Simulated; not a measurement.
input.yaml

```yaml
crystal:
  lattice:
    - [3.1334577141, 0.0, 0.0]
    - [-1.5667288571, 2.7136539821, 0.0]
    - [0.0, 0.0, 29.3146875005]
  atoms:
    - { symbol: S, position: [0.0, 0.0, 0.2899570394] }
    - { symbol: Mo, position: [0.6666666667, 0.3333333333, 0.3446358784] }
    - { symbol: S, position: [0.3333333333, 0.6666666667, 0.3993147174] }
    - { symbol: S, position: [0.6666666667, 0.3333333333, 0.4937580586] }
    - { symbol: Mo, position: [0.3333333333, 0.6666666667, 0.5485569681] }
    - { symbol: S, position: [0.0, 0.0, 0.6034033807] }
    - { symbol: C, position: [0.6666666667, 0.3333333333, 0.6184129216] }
    - { symbol: O, position: [0.6666666667, 0.3333333333, 0.6576424034] }
basis:
  ecutwfc: 420
kpoints:
  mp_grid: { grid: [9, 9, 1] }
hamiltonian:
  xc: pbe
  dispersion: d3bj
scf:
  occupations: { method: gaussian, width: 0.1 }
output:
  forces: true
  eigenvalues: true
relax:
  adjacent_minimum: "off"
  f_tol: 0.03
  max_steps: 70
  constraints: [{ sites: [0, 1, 2] }]
efield:
  axis: 3
  dipole_correction: true
  ramp_width: 0.04
```

Launched with
```bash
dft run input.yaml --threads 2 --pin off --max-ram 5120MiB --backend cpu --events-out ev --progress --plain --runs-dir out
```

The calculation used DFT PBE+D3(BJ), scalar-relativistic, plane waves, PAW.

Part of what the program printed, abridged (iterations and final results):

```
SCF iter   1: F=—  HF=-14337.786401 eV  |F-HF|=—  |Δ(HF+E_count)|=         —  Δρ=1.02e-2  dr2=2.74e0  ethr=1.77e-3  p=-0.028 e·Å  D=-2.02e-2 V/Å  ΔV_dip=0.59 eV  dr2_dipole=9.99e-1  V_vac-E_F(+/−)=5.99/5.40 eV  ⟨swp⟩=9.8  Hψ=2686  notcnv=0
efield: sawtooth ramp at fractional position 0.9538 (placed from the atoms, in the widest stretch of the axis that holds none; the zero of the levels goes with the place), width 0.0400; the density the first Hamiltonian is built on has a dipole p = -0.028 e·Å; the dipole correction subtracts the counter field D = -2.02e-2 V/Å, which shifts the + side's vacuum level by +0.59 eV against the − side's; the planar-averaged density in the ramp window peaks in size at 1.2e-5 e/Å³
SCF iter   2: F=—  HF=-14337.866797 eV  |F-HF|=—  |Δ(HF+E_count)|=   8.04e-2  Δρ=1.08e-2  dr2=3.72e0  ethr=1.77e-3  p=-0.126 e·Å  D=-9.15e-2 V/Å  ΔV_dip=2.68 eV  dr2_dipole=1.06e0  V_vac-E_F(+/−)=7.76/5.08 eV  ⟨swp⟩=2.9  Hψ=868  notcnv=0  defer=16
SCF iter   3: F=—  HF=-14337.676360 eV  |F-HF|=—  |Δ(HF+E_count)|=   1.90e-1  Δρ=2.49e-3  dr2=1.16e-1  ethr=1.77e-3  p=-0.086 e·Å  D=-6.27e-2 V/Å  ΔV_dip=1.84 eV  dr2_dipole=1.52e-3  V_vac-E_F(+/−)=7.10/5.26 eV  ⟨swp⟩=1.9  Hψ=610  notcnv=0  defer=16
SCF iter   4: F=—  HF=-14337.668908 eV  |F-HF|=—  |Δ(HF+E_count)|=   7.45e-3  Δρ=1.04e-3  dr2=8.10e-3  ethr=1.88e-4  p=-0.084 e·Å  D=-6.07e-2 V/Å  ΔV_dip=1.78 eV  dr2_dipole=8.43e-4  V_vac-E_F(+/−)=6.99/5.21 eV  ⟨swp⟩=2.1  Hψ=666  notcnv=0  defer=17
SCF iter   5: F=—  HF=-14337.668138 eV  |F-HF|=—  |Δ(HF+E_count)|=   7.70e-4  Δρ=3.84e-4  dr2=3.43e-3  ethr=1.31e-5  p=-0.085 e·Å  D=-6.18e-2 V/Å  ΔV_dip=1.81 eV  dr2_dipole=1.01e-3  V_vac-E_F(+/−)=7.01/5.20 eV  ⟨swp⟩=2.0  Hψ=722  notcnv=0  defer=17
SCF iter   6: F=—  HF=-14337.668046 eV  |F-HF|=—  |Δ(HF+E_count)|=   9.20e-5  Δρ=2.33e-4  dr2=7.22e-4  ethr=5.53e-6  p=-0.085 e·Å  D=-6.16e-2 V/Å  ΔV_dip=1.81 eV  dr2_dipole=1.20e-4  V_vac-E_F(+/−)=7.01/5.20 eV  ⟨swp⟩=1.0  Hψ=445  notcnv=0  defer=17
SCF iter   7: F=—  HF=-14337.668023 eV  |F-HF|=—  |Δ(HF+E_count)|=   2.29e-5  Δρ=9.57e-5  dr2=2.39e-5  ethr=1.16e-6  p=-0.085 e·Å  D=-6.14e-2 V/Å  ΔV_dip=1.80 eV  dr2_dipole=9.53e-7  V_vac-E_F(+/−)=7.00/5.20 eV  ⟨swp⟩=2.0  Hψ=649  notcnv=0  defer=17
SCF iter   8: F=-14337.668022 eV  HF=-14337.668026 eV  |F-HF|=3.46e-6  |Δ(HF+E_count)|=   2.88e-6  Δρ=5.12e-5  dr2=7.57e-6  ethr=3.63e-8  p=-0.085 e·Å  D=-6.14e-2 V/Å  ΔV_dip=1.80 eV  dr2_dipole=6.66e-8  V_vac-E_F(+/−)=7.00/5.20 eV  ⟨swp⟩=12.1  Hψ=2466  notcnv=0
SCF 1 converged in 8 iterations: F = -14337.668022 eV  dr2 = 7.57e-6
relax step   1: F+E_penalty+E_count = -14337.66802246 eV  Δ(F+E_penalty+E_count) = +0.000e0 eV  max|allowed force component| = 7.918e0 eV/Å  Δτ_max = 0.0000 Å  (8 SCF iters, dr2 threshold 2.25e-5 eV, accepted)
Initial density: handed on by an earlier stage of this run
Initial wavefunctions: those handed on with the density
SCF iter   1: F=—  HF=-14340.053916 eV  |F-HF|=—  |Δ(HF+E_count)|=         —  Δρ=1.78e-2  dr2=2.51e0  ethr=3.10e-3  p=-0.085 e·Å  D=-6.14e-2 V/Å  ΔV_dip=1.80 eV  dr2_dipole=6.99e-1  V_vac-E_F(+/−)=6.83/5.03 eV  ⟨swp⟩=5.8  Hψ=1540  notcnv=0  defer=12
efield: sawtooth ramp at fractional position 0.9538 (handed on by an earlier solve), width 0.0400; the density the first Hamiltonian is built on has a dipole p = -0.085 e·Å; the dipole correction subtracts the counter field D = -6.14e-2 V/Å, which shifts the + side's vacuum level by +1.80 eV against the − side's; the planar-averaged density in the ramp window peaks in size at 3.1e-6 e/Å³
SCF iter   2: F=—  HF=-14339.988287 eV  |F-HF|=—  |Δ(HF+E_count)|=   6.56e-2  Δρ=1.06e-2  dr2=1.33e0  ethr=3.10e-3  p=-0.112 e·Å  D=-8.15e-2 V/Å  ΔV_dip=2.39 eV  dr2_dipole=1.79e-1  V_vac-E_F(+/−)=7.72/5.33 eV  ⟨swp⟩=2.2  Hψ=863  notcnv=0  defer=18
SCF iter   3: F=—  HF=-14339.896453 eV  |F-HF|=—  |Δ(HF+E_count)|=   9.18e-2  Δρ=2.36e-3  dr2=4.55e-2  ethr=2.15e-3  p=-0.091 e·Å  D=-6.57e-2 V/Å  ΔV_dip=1.93 eV  dr2_dipole=1.11e-2  V_vac-E_F(+/−)=7.12/5.19 eV  ⟨swp⟩=2.0  Hψ=794  notcnv=0  defer=19
SCF iter   4: F=—  HF=-14339.893508 eV  |F-HF|=—  |Δ(HF+E_count)|=   2.95e-3  Δρ=8.10e-4  dr2=7.47e-3  ethr=7.33e-5  p=-0.083 e·Å  D=-6.05e-2 V/Å  ΔV_dip=1.77 eV  dr2_dipole=8.15e-4  V_vac-E_F(+/−)=6.98/5.20 eV  ⟨swp⟩=2.1  Hψ=733  notcnv=0  defer=23
SCF iter   5: F=—  HF=-14339.892739 eV  |F-HF|=—  |Δ(HF+E_count)|=   7.69e-4  Δρ=2.10e-4  dr2=1.09e-4  ethr=1.20e-5  p=-0.087 e·Å  D=-6.29e-2 V/Å  ΔV_dip=1.84 eV  dr2_dipole=1.00e-8  V_vac-E_F(+/−)=7.05/5.20 eV  ⟨swp⟩=2.0  Hψ=673  notcnv=0  defer=23
SCF iter   6: F=-14339.892742 eV  HF=-14339.892750 eV  |F-HF|=7.57e-6  |Δ(HF+E_count)|=   1.10e-5  Δρ=7.10e-5  dr2=1.98e-5  ethr=1.61e-7  p=-0.087 e·Å  D=-6.28e-2 V/Å  ΔV_dip=1.84 eV  dr2_dipole=3.11e-6  V_vac-E_F(+/−)=7.05/5.20 eV  ⟨swp⟩=10.8  Hψ=2663  notcnv=0
SCF 2 converged in 6 iterations: F = -14339.892742 eV  dr2 = 1.98e-5
relax step   2: F+E_penalty+E_count = -14339.89274231 eV  Δ(F+E_penalty+E_count) = -2.225e0 eV  max|allowed force component| = 5.032e0 eV/Å  Δτ_max = 0.1966 Å  (6 SCF iters, dr2 threshold 1.00e-4 eV, accepted)
SCF iter   1: F=—  HF=-14341.588157 eV  |F-HF|=—  |Δ(HF+E_count)|=         —  Δρ=1.86e-2  dr2=6.91e-1  ethr=1.12e-3  p=-0.087 e·Å  D=-6.28e-2 V/Å  ΔV_dip=1.84 eV  dr2_dipole=1.68e-1  V_vac-E_F(+/−)=7.02/5.18 eV  ⟨swp⟩=1.4  Hψ=2223  notcnv=0  defer=20
efield: sawtooth ramp at fractional position 0.9538 (handed on by an earlier solve), width 0.0400; the density the first Hamiltonian is built on has a dipole p = -0.087 e·Å; the dipole correction subtracts the counter field D = -6.28e-2 V/Å, which shifts the + side's vacuum level by +1.84 eV against the − side's; the planar-averaged density in the ramp window peaks in size at 3.4e-6 e/Å³
SCF iter   2: F=—  HF=-14341.538503 eV  |F-HF|=—  |Δ(HF+E_count)|=   4.97e-2  Δρ=5.35e-3  dr2=1.03e-1  ethr=1.11e-3  p=-0.083 e·Å  D=-6.00e-2 V/Å  ΔV_dip=1.76 eV  dr2_dipole=4.11e-5  V_vac-E_F(+/−)=6.99/5.23 eV  ⟨swp⟩=3.2  Hψ=928  notcnv=0  defer=21
SCF iter   3: F=—  HF=-14341.513013 eV  |F-HF|=—  |Δ(HF+E_count)|=   2.55e-2  Δρ=2.24e-3  dr2=1.89e-2  ethr=1.66e-4  p=-0.073 e·Å  D=-5.32e-2 V/Å  ΔV_dip=1.56 eV  dr2_dipole=4.45e-4  V_vac-E_F(+/−)=6.78/5.22 eV  ⟨swp⟩=2.3  Hψ=945  notcnv=0  defer=22
SCF iter   4: F=—  HF=-14341.507698 eV  |F-HF|=—  |Δ(HF+E_count)|=   5.32e-3  Δρ=4.03e-4  dr2=5.12e-4  ethr=3.04e-5  p=-0.072 e·Å  D=-5.23e-2 V/Å  ΔV_dip=1.53 eV  dr2_dipole=2.53e-5  V_vac-E_F(+/−)=6.75/5.22 eV  ⟨swp⟩=2.3  Hψ=765  notcnv=0  defer=22
SCF iter   5: F=-14341.507568 eV  HF=-14341.507601 eV  |F-HF|=3.30e-5  |Δ(HF+E_count)|=   9.67e-5  Δρ=9.00e-5  dr2=5.35e-5  ethr=1.61e-7  p=-0.073 e·Å  D=-5.28e-2 V/Å  ΔV_dip=1.55 eV  dr2_dipole=4.95e-6  V_vac-E_F(+/−)=6.77/5.22 eV  ⟨swp⟩=12.1  Hψ=2913  notcnv=0
SCF 3 converged in 5 iterations: F = -14341.507568 eV  dr2 = 5.35e-5
relax step   3: F+E_penalty+E_count = -14341.50756790 eV  Δ(F+E_penalty+E_count) = -1.615e0 eV  max|allowed force component| = 4.056e0 eV/Å  Δτ_max = 0.1948 Å  (5 SCF iters, dr2 threshold 1.00e-4 eV, accepted)
   ...
SCF iter   2: F=—  HF=-14343.101580 eV  |F-HF|=—  |Δ(HF+E_count)|=   1.92e-1  Δρ=2.10e-2  dr2=1.40e0  ethr=6.28e-4  p=-0.022 e·Å  D=-1.58e-2 V/Å  ΔV_dip=0.46 eV  dr2_dipole=3.50e-2  V_vac-E_F(+/−)=5.68/5.22 eV  ⟨swp⟩=3.8  Hψ=979  notcnv=0  defer=20  recentre
SCF iter   3: F=—  HF=-14342.938844 eV  |F-HF|=—  |Δ(HF+E_count)|=   1.63e-1  Δρ=1.42e-2  dr2=4.51e-1  ethr=6.28e-4  p=0.058 e·Å  D=4.22e-2 V/Å  ΔV_dip=-1.24 eV  dr2_dipole=1.91e-2  V_vac-E_F(+/−)=3.98/5.22 eV  ⟨swp⟩=2.8  Hψ=1063  notcnv=0  defer=25
SCF iter   4: F=—  HF=-14342.860235 eV  |F-HF|=—  |Δ(HF+E_count)|=   7.86e-2  Δρ=7.70e-4  dr2=1.67e-3  ethr=6.28e-4  p=0.029 e·Å  D=2.11e-2 V/Å  ΔV_dip=-0.62 eV  dr2_dipole=2.46e-4  V_vac-E_F(+/−)=4.60/5.22 eV  ⟨swp⟩=2.0  Hψ=854  notcnv=0  defer=23
SCF iter   5: F=—  HF=-14342.859746 eV  |F-HF|=—  |Δ(HF+E_count)|=   4.89e-4  Δρ=2.31e-4  dr2=9.51e-5  ethr=2.69e-6  p=0.024 e·Å  D=1.75e-2 V/Å  ΔV_dip=-0.51 eV  dr2_dipole=7.48e-7  V_vac-E_F(+/−)=4.70/5.22 eV  ⟨swp⟩=2.1  Hψ=649  notcnv=0  defer=23
SCF iter   6: F=-14342.859735 eV  HF=-14342.859742 eV  |F-HF|=7.12e-6  |Δ(HF+E_count)|=   3.73e-6  Δρ=6.72e-5  dr2=9.73e-6  ethr=3.71e-8  p=0.024 e·Å  D=1.78e-2 V/Å  ΔV_dip=-0.52 eV  dr2_dipole=4.03e-8  V_vac-E_F(+/−)=4.70/5.22 eV  ⟨swp⟩=11.0  Hψ=2270  notcnv=0
SCF 14 converged in 6 iterations: F = -14342.859735 eV  dr2 = 9.73e-6
relax step  14: F+E_penalty+E_count = -14342.85973497 eV  Δ(F+E_penalty+E_count) = -1.062e-2 eV  max|allowed force component| = 2.308e-2 eV/Å  Δτ_max = 0.1948 Å  (6 SCF iters, dr2 threshold 2.30e-5 eV, accepted)
SCF iter   1: F=—  HF=-14342.859699 eV  |F-HF|=—  |Δ(HF+E_count)|=         —  Δρ=6.73e-5  dr2=9.74e-6  ethr=1.57e-8  p=0.024 e·Å  D=1.78e-2 V/Å  ΔV_dip=-0.52 eV  dr2_dipole=4.11e-8  V_vac-E_F(+/−)=4.70/5.22 eV  ⟨swp⟩=1.0  Hψ=1224  notcnv=0
efield: sawtooth ramp at fractional position 0.9538 (handed on by an earlier solve), width 0.0400; the density the first Hamiltonian is built on has a dipole p = 0.024 e·Å; the dipole correction subtracts the counter field D = 1.78e-2 V/Å, which shifts the + side's vacuum level by -0.52 eV against the − side's; the planar-averaged density in the ramp window peaks in size at 3.1e-6 e/Å³
SCF iter   2: F=—  HF=-14342.859757 eV  |F-HF|=—  |Δ(HF+E_count)|=   5.85e-5  Δρ=1.56e-4  dr2=8.60e-5  ethr=1.57e-8  p=0.025 e·Å  D=1.83e-2 V/Å  ΔV_dip=-0.54 eV  dr2_dipole=3.09e-6  V_vac-E_F(+/−)=4.68/5.22 eV  ⟨swp⟩=3.0  Hψ=784  notcnv=0
SCF iter   3: F=—  HF=-14342.859742 eV  |F-HF|=—  |Δ(HF+E_count)|=   1.49e-5  Δρ=3.24e-5  dr2=3.28e-6  ethr=1.57e-8  p=0.025 e·Å  D=1.78e-2 V/Å  ΔV_dip=-0.52 eV  dr2_dipole=1.26e-7  V_vac-E_F(+/−)=4.69/5.22 eV  ⟨swp⟩=3.0  Hψ=734  notcnv=0
SCF iter   4: F=-14342.859742 eV  HF=-14342.859742 eV  |F-HF|=4.67e-8  |Δ(HF+E_count)|=   5.86e-7  Δρ=3.53e-6  dr2=5.89e-8  ethr=1.61e-10  p=0.025 e·Å  D=1.79e-2 V/Å  ΔV_dip=-0.52 eV  dr2_dipole=2.98e-11  V_vac-E_F(+/−)=4.69/5.22 eV  ⟨swp⟩=5.5  Hψ=2238  notcnv=0
SCF 15 converged in 4 iterations: F = -14342.859742 eV  dr2 = 5.89e-8
relax step  15: F+E_penalty+E_count = -14342.85974168 eV  Δ(F+E_penalty+E_count) = -6.709e-6 eV  max|allowed force component| = 2.328e-2 eV/Å  Δτ_max = 0.0000 Å  (4 SCF iters, accepted)
SCF iter   1: F=—  HF=-14342.892046 eV  |F-HF|=—  |Δ(HF+E_count)|=         —  Δρ=1.81e-2  dr2=2.29e-1  ethr=3.60e-4  p=0.025 e·Å  D=1.79e-2 V/Å  ΔV_dip=-0.52 eV  dr2_dipole=1.60e-3  V_vac-E_F(+/−)=4.69/5.21 eV  ⟨swp⟩=2.0  Hψ=1811  notcnv=0  defer=13
efield: sawtooth ramp at fractional position 0.9538 (handed on by an earlier solve), width 0.0400; the density the first Hamiltonian is built on has a dipole p = 0.025 e·Å; the dipole correction subtracts the counter field D = 1.79e-2 V/Å, which shifts the + side's vacuum level by -0.52 eV against the − side's; the planar-averaged density in the ramp window peaks in size at 1.6e-6 e/Å³
SCF iter   2: F=—  HF=-14342.989252 eV  |F-HF|=—  |Δ(HF+E_count)|=   9.72e-2  Δρ=1.53e-2  dr2=7.23e-1  ethr=3.60e-4  p=-0.007 e·Å  D=-5.25e-3 V/Å  ΔV_dip=0.15 eV  dr2_dipole=1.70e-2  V_vac-E_F(+/−)=5.37/5.22 eV  ⟨swp⟩=3.1  Hψ=921  notcnv=0  defer=13  recentre
SCF iter   3: F=—  HF=-14342.914217 eV  |F-HF|=—  |Δ(HF+E_count)|=   7.50e-2  Δρ=1.13e-2  dr2=2.94e-1  ethr=3.60e-4  p=0.053 e·Å  D=3.88e-2 V/Å  ΔV_dip=-1.14 eV  dr2_dipole=1.24e-2  V_vac-E_F(+/−)=4.08/5.21 eV  ⟨swp⟩=2.8  Hψ=877  notcnv=0  defer=17
SCF iter   4: F=—  HF=-14342.863018 eV  |F-HF|=—  |Δ(HF+E_count)|=   5.12e-2  Δρ=5.12e-4  dr2=4.63e-4  ethr=3.60e-4  p=0.028 e·Å  D=2.04e-2 V/Å  ΔV_dip=-0.60 eV  dr2_dipole=7.79e-5  V_vac-E_F(+/−)=4.62/5.21 eV  ⟨swp⟩=2.0  Hψ=854  notcnv=0  defer=18
SCF iter   5: F=—  HF=-14342.862936 eV  |F-HF|=—  |Δ(HF+E_count)|=   8.11e-5  Δρ=1.59e-4  dr2=3.50e-5  ethr=7.47e-7  p=0.025 e·Å  D=1.85e-2 V/Å  ΔV_dip=-0.54 eV  dr2_dipole=5.52e-7  V_vac-E_F(+/−)=4.67/5.21 eV  ⟨swp⟩=2.2  Hψ=644  notcnv=0  defer=18
SCF iter   6: F=—  HF=-14342.862679 eV  |F-HF|=—  |Δ(HF+E_count)|=   2.58e-4  Δρ=4.10e-5  dr2=2.30e-6  ethr=5.65e-8  p=0.026 e·Å  D=1.87e-2 V/Å  ΔV_dip=-0.55 eV  dr2_dipole=9.65e-8  V_vac-E_F(+/−)=4.66/5.21 eV  ⟨swp⟩=2.2  Hψ=619  notcnv=0  defer=18
SCF iter   7: F=-14342.862679 eV  HF=-14342.862679 eV  |F-HF|=2.26e-8  |Δ(HF+E_count)|=   3.88e-7  Δρ=5.83e-6  dr2=7.36e-8  ethr=1.61e-10  p=0.026 e·Å  D=1.88e-2 V/Å  ΔV_dip=-0.55 eV  dr2_dipole=2.29e-10  V_vac-E_F(+/−)=4.66/5.21 eV  ⟨swp⟩=10.1  Hψ=2533  notcnv=0
SCF iter   8: F=-14342.862679 eV  HF=-14342.862679 eV  |F-HF|=3.43e-9  |Δ(HF+E_count)|=   1.62e-8  Δρ=2.03e-6  dr2=1.14e-8  ethr=1.19e-10  p=0.026 e·Å  D=1.88e-2 V/Å  ΔV_dip=-0.55 eV  dr2_dipole=3.98e-10  V_vac-E_F(+/−)=4.66/5.21 eV  ⟨swp⟩=3.0  Hψ=1723  notcnv=0
SCF iter   9: F=-14342.862679 eV  HF=-14342.862679 eV  |F-HF|=1.47e-10  |Δ(HF+E_count)|=   4.02e-9  Δρ=2.40e-7  dr2=1.75e-10  ethr=1.84e-11  p=0.026 e·Å  D=1.88e-2 V/Å  ΔV_dip=-0.55 eV  dr2_dipole=4.03e-14  V_vac-E_F(+/−)=4.66/5.21 eV  ⟨swp⟩=2.7  Hψ=1491  notcnv=0
SCF 16 converged in 9 iterations: F = -14342.862679 eV  dr2 = 1.75e-10
relax step  16: F+E_penalty+E_count = -14342.86267895 eV  Δ(F+E_penalty+E_count) = -2.937e-3 eV  max|allowed force component| = 1.240e-2 eV/Å  Δτ_max = 0.1471 Å  (9 SCF iters, accepted)
SCF iter   1: F=—  HF=-14342.866273 eV  |F-HF|=—  |Δ(HF+E_count)|=         —  Δρ=5.70e-3  dr2=2.11e-2  ethr=3.25e-4  p=0.026 e·Å  D=1.88e-2 V/Å  ΔV_dip=-0.55 eV  dr2_dipole=1.12e-4  V_vac-E_F(+/−)=4.66/5.21 eV  ⟨swp⟩=3.2  Hψ=1039  notcnv=0  defer=25
efield: sawtooth ramp at fractional position 0.9538 (handed on by an earlier solve), width 0.0400; the density the first Hamiltonian is built on has a dipole p = 0.026 e·Å; the dipole correction subtracts the counter field D = 1.88e-2 V/Å, which shifts the + side's vacuum level by -0.55 eV against the − side's; the planar-averaged density in the ramp window peaks in size at 2.3e-6 e/Å³
SCF iter   2: F=—  HF=-14342.872251 eV  |F-HF|=—  |Δ(HF+E_count)|=   5.98e-3  Δρ=4.21e-3  dr2=5.12e-2  ethr=3.40e-5  p=0.018 e·Å  D=1.30e-2 V/Å  ΔV_dip=-0.38 eV  dr2_dipole=1.15e-3  V_vac-E_F(+/−)=4.83/5.21 eV  ⟨swp⟩=2.0  Hψ=858  notcnv=0  defer=24  recentre
SCF iter   3: F=—  HF=-14342.868566 eV  |F-HF|=—  |Δ(HF+E_count)|=   3.69e-3  Δρ=3.60e-3  dr2=3.20e-2  ethr=3.40e-5  p=0.035 e·Å  D=2.56e-2 V/Å  ΔV_dip=-0.75 eV  dr2_dipole=1.32e-3  V_vac-E_F(+/−)=4.46/5.21 eV  ⟨swp⟩=2.9  Hψ=755  notcnv=0  defer=24
SCF iter   4: F=—  HF=-14342.863039 eV  |F-HF|=—  |Δ(HF+E_count)|=   5.53e-3  Δρ=1.60e-4  dr2=2.66e-5  ethr=3.40e-5  p=0.026 e·Å  D=1.90e-2 V/Å  ΔV_dip=-0.56 eV  dr2_dipole=9.45e-7  V_vac-E_F(+/−)=4.66/5.21 eV  ⟨swp⟩=2.0  Hψ=731  notcnv=0  defer=23
SCF iter   5: F=—  HF=-14342.862867 eV  |F-HF|=—  |Δ(HF+E_count)|=   1.72e-4  Δρ=3.83e-5  dr2=1.65e-6  ethr=4.29e-8  p=0.026 e·Å  D=1.89e-2 V/Å  ΔV_dip=-0.55 eV  dr2_dipole=2.12e-7  V_vac-E_F(+/−)=4.66/5.21 eV  ⟨swp⟩=2.1  Hψ=711  notcnv=0  defer=23
SCF iter   6: F=-14342.862867 eV  HF=-14342.862867 eV  |F-HF|=3.72e-9  |Δ(HF+E_count)|=   1.76e-7  Δρ=8.76e-6  dr2=8.04e-8  ethr=1.61e-10  p=0.026 e·Å  D=1.89e-2 V/Å  ΔV_dip=-0.56 eV  dr2_dipole=1.16e-8  V_vac-E_F(+/−)=4.66/5.21 eV  ⟨swp⟩=9.7  Hψ=2580  notcnv=0
SCF 17 converged in 6 iterations: F = -14342.862867 eV  dr2 = 8.04e-8
relax step  17: F+E_penalty+E_count = -14342.86286675 eV  Δ(F+E_penalty+E_count) = -1.878e-4 eV  max|allowed force component| = 1.747e-2 eV/Å  Δτ_max = 0.0455 Å  (6 SCF iters, accepted)
SCF converged after 6 iterations
Free energy (F): -14342.862867 eV
Harris-Foulkes:  -14342.862867 eV  (|F-HF|=3.72e-9)
Internal energy: -14342.852222 eV  (E = F + TS)
E sigma→0 (E₀):  -14342.857545 eV
Entropy (-TS):   -0.010644 eV (-1.331 meV/atom)
Fermi energy:    2.784988 eV
Dipole field:    D = 0.018805 V/Å  (p = 0.025905 e·Å, saw-weighted, corrected)
Work function:   Φ+ = 4.6594 eV   Φ− = 5.2106 eV
Levels:          The Fermi level and band energies are counted from a zero that moves with the ramp; work functions are not
--- Per-component energies (eV) ---
  E_band       = -819.148634
  E_kinetic    = 1566.854308
  E_local      = -54356.980090  (includes V_loc(G=0)·N_el)
  E_nonlocal   = 477.124731
  E_hartree    = 26400.286396
  E_xc         = -874.375461
  E_vxc        = -957.451014  (∫ρ·V_xc dr)
  E_paw        = -9059.975118  (= ΣΔE_a)
  E_vpaw       = -348.617022  (= ΣTr[D̂ρ^β])
  E_aug_tail   = 0.002523  (compensation charges beyond the density's cutoff)
  E_efield     = 0.000244  (sawtooth field / dipole correction)
  E_vefield    = -0.642495  (∫n·V_field dr)
  E_ewald      = 21506.756283
  E_disp       = -2.546040  (pairwise vdW)
  E_smearing   = -0.010644  (= −TS)
--- Forces (eV/Å), atoms counted from 1 ---
  atom   1  S      0.00000000     0.00000000    -0.06549740
  atom   2  Mo     0.00000000     0.00000000     0.01866491
  atom   3  S      0.00000000     0.00000000     0.04656387
  atom   4  S      0.00000000     0.00000000    -0.00616168
  atom   5  Mo     0.00000000     0.00000000     0.00581758
  atom   6  S      0.00000000     0.00000000    -0.00038282
  atom   7  C      0.00000000     0.00000000     0.01746762
  atom   8  O      0.00000000     0.00000000    -0.01692038
--- Band table (eV; the first three rows and the last of 12) ---
  k-point 0: bands = ["-58.8378", "-58.8367", "-32.9243", "-32.9240", "-32.7756", "-32.7756", "-32.7745", "-32.7745", "-22.3306", "-12.2635", "-12.0064", "-11.1474", "-10.8046", "-7.3895", "-4.0684", "-3.9976", "-3.9976", "-3.4626", "-2.9180", "-0.8357", "-0.8357", "-0.8181", "-0.8181", "-0.7622", "0.5142", "1.6340", "2.0533", "2.0533", "2.0652", "2.0652", "2.4719", "2.7832", "2.7832", "2.8830", "2.8830", "6.0930", "6.0930", "6.1933", "6.1933"]
  k-point 1: bands = ["-58.8325", "-58.8313", "-32.9142", "-32.9139", "-32.8269", "-32.8258", "-32.7873", "-32.7862", "-22.3055", "-12.0640", "-11.8067", "-11.0618", "-10.7402", "-7.3376", "-4.3135", "-4.0376", "-3.8089", "-3.2149", "-2.6965", "-1.7104", "-1.3798", "-0.7332", "-0.7076", "-0.0304", "0.7200", "0.9924", "1.0961", "1.4728", "1.5225", "1.7083", "2.1777", "3.0546", "3.2951", "3.3230", "3.3959", "5.5786", "5.6830", "5.9777", "6.1365"]
  k-point 2: bands = ["-58.8190", "-58.8178", "-32.9552", "-32.9542", "-32.8883", "-32.8879", "-32.8167", "-32.8157", "-22.2412", "-11.5187", "-11.2658", "-10.8220", "-10.5618", "-7.2039", "-4.8437", "-4.1369", "-3.2624", "-2.8063", "-2.4683", "-2.1017", "-1.8734", "-1.0530", "-0.8935", "-0.6471", "-0.5999", "0.4161", "0.8244", "1.0266", "1.1003", "1.4229", "1.6543", "3.2391", "3.6510", "3.6794", "3.8065", "5.2365", "5.3433", "5.7375", "5.9404"]
  k-point 11: bands = ["-58.7864", "-58.7852", "-33.0727", "-33.0727", "-33.0718", "-33.0717", "-32.8263", "-32.8259", "-22.0825", "-9.8869", "-9.8833", "-9.8411", "-9.8305", "-6.8721", "-5.1375", "-5.1368", "-3.0181", "-2.8437", "-2.8176", "-2.7062", "-2.7042", "-2.6828", "-1.4121", "-1.4054", "-1.3410", "-1.0461", "-1.0102", "-0.6107", "-0.6058", "3.0624", "3.3447", "3.3542", "3.5316", "3.9360", "3.9392", "4.3818", "4.4224", "5.9101", "6.1588"]
--- Relaxed structure (17 steps of the walk, 17 accepted, 0 SCFs on fresh bases) ---
  F+E_penalty+E_count = -14342.86286675 eV   max|allowed force component| = 1.747e-2 eV/Å
  atoms:
    - { symbol: S, position: [0.0, 0.0, 0.2899570394] }
    - { symbol: Mo, position: [0.66666666, 0.33333333, 0.34463587] }
    - { symbol: S, position: [0.33333333, 0.66666666, 0.39931471] }
    - { symbol: S, position: [0.66666666, 0.33333333, 0.49356354] }
    - { symbol: Mo, position: [0.33333333, 0.66666666, 0.54831582] }
    - { symbol: S, position: [0.0, 0.0, 0.60299983] }
    - { symbol: C, position: [0.66666666, 0.33333333, 0.70931405] }
    - { symbol: O, position: [0.66666666, 0.33333333, 0.74805854] }
```

The relaxation met its thresholds.

Time: 95 s on 2 threads of Intel(R) Xeon(R) Platinum 8259CL CPU @ 2.50GHz (Skylake/Cascade Lake), on a shared host, peak memory 0.65 GiB.

Spin polarisation was left out, and a magnetic state may lie lower.